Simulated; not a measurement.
**Ag₃Sb: what symmetry allows forces and stress to be**

```yaml
crystal:
  lattice:
    - [3.06962, 0.00000, 0.04700]
    - [0.00000, 4.60083, 0.00000]
    - [0.08214, 0.00000, 5.23770]
  atoms:
    - { symbol: Ag, position: [0.49115, 0.00000, 0.49925] }
    - { symbol: Ag, position: [0.00871, 0.50000, 0.35360] }
    - { symbol: Ag, position: [0.49227, 0.50000, 0.83204] }
    - { symbol: Sb, position: [0.00787, 0.00000, 0.99512] }
```

Method: DFT PBE, scalar-relativistic, plane waves, PAW.

Settings: cutoff 420 eV, Γ-centred mesh 14×10×8 on the computed 4-atom cell, Gaussian smearing of 0.10 eV; no spin polarisation.

This distorted cell has space group Pm, with 2 operations.

Q: Without a calculation: in which directions can each atom feel a force?

A: A force must be left unchanged by every operation that keeps its atom in place, so it lies in the space that those operations leave fixed. Atoms that the group maps onto each other feel forces of one size.
```json
{"atom": "Ag1", "site symmetry": "m", "operations at the site": "2", "equivalent to atom": "1", "allowed force (Cartesian)": "in the plane normal to (0.00, 1.00, 0.00)"}
{"atom": "Ag2", "site symmetry": "m", "operations at the site": "2", "equivalent to atom": "2", "allowed force (Cartesian)": "in the plane normal to (0.00, 1.00, 0.00)"}
{"atom": "Ag3", "site symmetry": "m", "operations at the site": "2", "equivalent to atom": "3", "allowed force (Cartesian)": "in the plane normal to (0.00, 1.00, 0.00)"}
{"atom": "Sb4", "site symmetry": "m", "operations at the site": "2", "equivalent to atom": "4", "allowed force (Cartesian)": "in the plane normal to (0.00, 1.00, 0.00)"}
```

That leaves 8 independent force components of 12, tied by 2 conditions that the forces sum to zero, so 6 remain. A relaxation in this cell that keeps the symmetry moves the atoms in these directions alone.

Q: And the stress tensor?

A: It must be invariant under the point group, which leaves 4 independent components: yz, xy vanish.

Q: Do the computed values obey this?

A: Yes. Forces (eV/Å):
```
Ag1  0.086  0.000 -0.153
Ag2 -0.043  0.000 -0.118
Ag3  0.093  0.000 -0.145
Sb4 -0.136  0.000  0.416
```

Stress (GPa, compression positive, xx yy zz yz xz xy): 9.22 10.18 6.25 0.00 -0.55 0.00. The program imposes the same operations on density, forces and stress, so this confirms the analysis and is no independent test of the calculation.

Time and hardware: the PBE single point behind this (4 atoms in its input) took 2.1 min (wall time) on one thread (processor not recorded). The command was `dft run input.yaml --threads 1 --pin off --max-ram 1331MiB --backend cpu --events-out ev --progress --plain --runs-dir out`. The program was a development build.
